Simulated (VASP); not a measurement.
# CsBr (strained measured structure), PBE single-point calculation: the unnamed code's output and VASP's

```cif
data_structure
_symmetry_space_group_name_H-M 'P 1'
_symmetry_Int_Tables_number 1
_cell_length_a 4.3196
_cell_length_b 4.3196
_cell_length_c 4.2056
_cell_angle_alpha 90.000
_cell_angle_beta 90.000
_cell_angle_gamma 90.000
_cell_volume 78.47
loop_
_atom_site_label
_atom_site_type_symbol
_atom_site_fract_x
_atom_site_fract_y
_atom_site_fract_z
_atom_site_occupancy
Cs1 Cs 0.00000 0.00000 0.00000 1
Br1 Br 0.50000 0.50000 0.50000 1
```

The unnamed code printed

```
SCF 1 converged in 6 iterations: F = -8457.460413 eV  dr2 = 7.05e-10
  greatest PAW one-centre occupation: 0.926 electrons in one spin orbital (limit 2), on the Cs atom at site 0 (counted from 0), in its partial waves of l = 0
NSCF: frozen V_eff on 4 k-points
SCF converged after 6 iterations
Free energy (F): -8457.460413 eV
Harris-Foulkes:  -8457.460413 eV  (|F-HF|=3.53e-10)
Internal energy: -8457.460413 eV  (E = F + TS)
E sigma→0 (E₀):  -8457.460413 eV
Fermi energy:    5.438477 eV
--- Per-component energies (eV) ---
  E_band       = -56.468483
  E_kinetic    = 277.074024
  E_local      = -412.627408  (includes V_loc(G=0)·N_el)
  E_nonlocal   = 100.353660
  E_hartree    = 121.364341
  E_xc         = -440.119803
  E_vxc        = -231.723432  (∫ρ·V_xc dr)
  E_paw        = -7313.297823  (= ΣΔE_a)
  E_vpaw       = -32.273670  (= ΣTr[D̂ρ^β])
  E_aug_tail   = -0.000002  (compensation charges beyond the density's cutoff)
  E_ewald      = -790.207403
  E_smearing   = -0.000000  (= −TS)
  E_closure    = 0.000000  (closes the sum)
  Σ components = -8457.460413   (vs F -8457.460413, Δ=0.00e0)
--- Forces (eV/Å), atoms counted from 1 ---
  atom   1  Cs     0.00000000     0.00000000     0.00000000
  atom   2  Br     0.00000000     0.00000000     0.00000000
  max |Σ_I F_I| component: 1.38e-29 eV/Å
--- Stress (GPa, compression-positive) ---
        0.902644       0.000000       0.000000
        0.000000       0.902644       0.000000
        0.000000       0.000000       1.524063
  P = ⅓ Tr σ = 1.1098 GPa (11.098 kbar)
--- Band table (eV; the first three rows and the last of 40) ---
  k-point 0: bands = ["-16.6289", "-9.2418", "-3.2427", "-3.2427", "-3.1836", "3.0959", "3.0959", "3.1976", "7.6587", "8.0164", "8.0868", "12.1283"]
  k-point 1: bands = ["-16.6128", "-9.2420", "-3.3183", "-3.2127", "-3.2127", "2.7576", "3.0469", "3.0469", "8.2036", "8.3300", "8.7376", "12.1118"]
  k-point 2: bands = ["-16.5803", "-9.2446", "-3.5606", "-3.1510", "-3.1510", "2.0728", "2.9437", "2.9437", "8.7092", "9.7123", "10.1742", "11.8909"]
  k-point 39: bands = ["-16.4820", "-9.0595", "-3.6985", "-3.5998", "-3.5998", "1.9249", "1.9561", "1.9561", "11.3902", "11.3902", "11.6355", "12.2402"]
```

Each program uses its own PAW datasets. VASP's cell holds 16 valence electrons and the unnamed code's 16. The unnamed code's stress includes a Pulay correction; VASP's doesn't.

Question: What does VASP give for the same cell and level of theory?

Answer: gap between bands v and c 4.45 eV; least direct gap 4.45 eV; pressure 1.2 GPa.

From OUTCAR

```
k-points           NKPTS =     40   k-points in BZ     NKDIM =     40   number of bands    NBANDS=     15

   NELECT =      16.0000    total number of electrons

   dimension x,y,z NGX =    32 NGY =   32 NGZ =   32
   dimension x,y,z NGXF=    64 NGYF=   64 NGZF=   64

  energy-cutoff  :      520.00
  volume of cell :       78.47
      direct lattice vectors                 reciprocal lattice vectors
     4.319600607  0.000000000  0.000000000     0.231502884  0.000000000  0.000000000
     0.000000000  4.319600607  0.000000000     0.000000000  0.231502884  0.000000000
     0.000000000  0.000000000  4.205563151     0.000000000  0.000000000  0.237780284

 k-points in reciprocal lattice and weights: KPOINTS created by Atomic Simulation Env
   0.00000000  0.00000000  0.00000000       0.005
   0.16666667  0.00000000  0.00000000       0.019
   0.33333333  0.00000000  0.00000000       0.019
   0.50000000  0.00000000  0.00000000       0.009
   0.16666667  0.16666667  0.00000000       0.019
   0.33333333  0.16666667  0.00000000       0.037
   0.50000000  0.16666667  0.00000000       0.019
   0.33333333  0.33333333  0.00000000       0.019
   ...

 E-fermi :   0.1900

 k-point     1 :       0.0000    0.0000    0.0000
  band No.  band energies     occupation
      1     -20.0571      2.00000
      2     -12.6517      2.00000
      3      -6.6664      2.00000
      4      -6.6664      2.00000
      5      -6.6080      2.00000
      6      -0.3119      2.00000
      7      -0.3119      2.00000
      8      -0.2103      2.00000
      9       4.2406      0.00000
     10       4.5983      0.00000
     11       4.6683      0.00000
     12       8.7044      0.00000
     13       8.9317      0.00000
     14       8.9317      0.00000
     15      11.6584      0.00000

 k-point     2 :       0.1667    0.0000    0.0000
  band No.  band energies     occupation
      1     -20.0447      2.00000
      2     -12.6571      2.00000
      3      -6.7595      2.00000
      4      -6.6406      2.00000
      5      -6.5844      2.00000
      6      -0.7127      2.00000
      7      -0.3701      2.00000
      8      -0.2575      2.00000
      9       4.7861      0.00000
     10       4.9291      0.00000
     11       5.2046      0.00000
     12       8.6126      0.00000
     13       8.8004      0.00000
     14       9.0683      0.00000
     15      10.3957      0.00000

 k-point     3 :       0.3333    0.0000    0.0000
  band No.  band energies     occupation
      1     -20.0196      2.00000
      2     -12.6696      2.00000
      3      -6.9278      2.00000
      4      -6.5876      2.00000
      5      -6.5361      2.00000
      6      -1.3435      2.00000
      7      -0.4894      2.00000
      8      -0.3550      2.00000
      9       5.2663      0.00000
     10       6.2207      0.00000
     11       6.5791      0.00000
     12       8.5863      0.00000
     13       8.6924      0.00000
     14       8.8123      0.00000
     15       9.4022      0.00000

 k-point     4 :       0.5000    0.0000    0.0000
  band No.  band energies     occupation
      1     -20.0069      2.00000
      2     -12.6767      2.00000
      3      -7.0038      2.00000
      4      -6.5605      2.00000
      5      -6.5114      2.00000
      6      -1.6090      2.00000
      7      -0.5504      2.00000
      8      -0.4053      2.00000
      9       5.6107      0.00000
     10       6.9850      0.00000
     11       7.4799      0.00000
     12       8.0772      0.00000
     13       8.6704      0.00000
     14       8.7197      0.00000
     15       9.6198      0.00000

 k-point     5 :       0.1667    0.1667    0.0000
  band No.  band energies     occupation
      1     -20.0327      2.00000
      2     -12.6543      2.00000
      3      -6.8168      2.00000
      4      -6.6918      2.00000
      5      -6.5629      2.00000
      6      -0.8642      2.00000
      7      -0.4921      2.00000
      8      -0.2809      2.00000
      9       5.1032      0.00000
     10       5.3477      0.00000
     11       5.5788      0.00000
     12       8.3147      0.00000
     13       8.4174      0.00000
     14       9.3735      0.00000
     15      10.6867      0.00000

 k-point     6 :       0.3333    0.1667    0.0000
  band No.  band energies     occupation
      1     -20.0086      2.00000
      2     -12.6500      2.00000
      3      -6.9794      2.00000
      4      -6.7309      2.00000
      5      -6.5190      2.00000
      6      -1.2360      2.00000
      7      -0.5961      2.00000
      8      -0.3315      2.00000
      9       5.4718      0.00000
     10       6.1307      0.00000
     11       6.7916      0.00000
     12       8.0573      0.00000
     13       8.3640      0.00000
     14       9.0167      0.00000
     15       9.7133      0.00000

 ...

  Total        0.4673716      0.4673716      0.7721450      0.0000000      0.0000000     -0.0000000
  in kB        9.5424866      9.5424866     15.7651497      0.0000000      0.0000000     -0.0000000
  external PRESSURE =      11.6167077 kB  Pullay stress =       0.0000000 kB

 POSITION                                       TOTAL-FORCE (eV/Angst)
 -----------------------------------------------------------------------------------
      0.00000      0.00000      0.00000         0.000000      0.000000      0.000000
      2.15980      2.15980      2.10278         0.000000      0.000000      0.000000
 -----------------------------------------------------------------------------------
    total drift:                                0.000000      0.000000     -0.000000

  FREE ENERGIE OF THE ION-ELECTRON SYSTEM (eV)
  ---------------------------------------------------
  free  energy   TOTEN  =        -5.9999464741 eV

  energy  without entropy=       -5.9999464740  energy(sigma->0) =       -5.99994647
```

Time and hardware: the PBE single point behind this (2 atoms in its input) took 39 s on one MPI rank of Intel Xeon Platinum 8488C. Launch command: `mpirun -np 1 vasp_std`. The host was shared with other jobs, which can slow a run.
